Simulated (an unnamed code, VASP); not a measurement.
# K2Te in VASP and in the unnamed code

The input POSCAR:

```
K2Te
1.0
    0.0000000000      4.2162551600      4.2162551600
    4.2162551600      0.0000000000      4.2162551600
    4.2162551600      4.2162551600      0.0000000000
K Te
2 1
Direct
    0.2500000000      0.2500000000      0.2500000000
    0.7500000000      0.7500000000      0.7500000000
    0.0000000000      0.0000000000      0.0000000000
```

File INCAR.step1:

```
PREC = Accurate ; ENCUT = 520
ISMEAR = 0 ; SIGMA = 0.02
LREAL = F ; LASPH = T
NELM = 100 ; NBANDS = 19
GGA = PE ; ALGO = Normal
EDIFF = 1E-4 ; LWAVE = T
LCHARG = F
```

File INCAR.step2:

```
PREC = Accurate ; ENCUT = 520
EDIFF = 1E-7 ; ISMEAR = 0
SIGMA = 0.02 ; LREAL = F
LASPH = T ; NELM = 100
ALGO = Normal ; ISIF = 2
LWAVE = F ; LCHARG = F
METAGGA = R2SCAN ; LMIXTAU = T
NBANDS = 19 ; ISTART = 1
```

Contents of KPOINTS:

```
regular mesh
0
Gamma
  6 6 6
```

Input for the unnamed code:

```yaml
crystal:
  lattice:
    - [0.0, 4.21625516, 4.21625516]
    - [4.21625516, 0.0, 4.21625516]
    - [4.21625516, 4.21625516, 0.0]
  atoms:
    - { symbol: K, position: [0.25, 0.25, 0.25] }
    - { symbol: K, position: [0.75, 0.75, 0.75] }
    - { symbol: Te, position: [0.0, 0.0, 0.0] }
basis:
  ecutwfc: 500
kpoints:
  mp_grid: { grid: [6, 6, 6] }
hamiltonian:
  xc: r2scan
scf:
  occupations: { method: gaussian, width: 0.02 }
output:
  forces: true
  stress: true
  eigenvalues: true
```

Alike in both runs: task single point; functional r2SCAN; k mesh 6 × 6 × 6; occupations gaussian, width 0.02 eV; no spin polarisation.

|  | VASP | unnamed code |
| --- | --- | --- |
| version | VASP 6.6.1 | unnamed code |
| potentials or method | VASP PAW PBE potentials, release 64 (K_sv, Te) | scalar-relativistic, plane waves, PAW |
| plane-wave cutoff (eV) | 520 | 500 |
| valence electrons in the cell | 24 | 34 |

```csv
,VASP,unnamed code,unnamed code less VASP
gap on the k mesh at the Fermi level (eV),2.38,2.38,0.000
least direct gap on the mesh (eV),2.41,2.41,+0.001
pressure (GPa),-1.1,-1.1,0.00
```

The two sets of potentials don't hold the same shells in valence.

Caveats: the PAW data sets were made with another functional, which shifts forces and pressure a little (VASP); spin-orbit coupling is left out, which moves the levels of the heavy elements. A k mesh can miss the band edges.

Time and hardware:

- unnamed code: 21 s of wall time on 1 thread (processor not recorded), started by `dft run input.yaml --threads 1 --pin off --max-ram 1331MiB --backend cpu --events-out ev --progress --plain --runs-dir out`.

Each time is that of a single run on a host shared with other jobs, which can slow it. A time includes anything else that the run computed. The unnamed code was a development build.
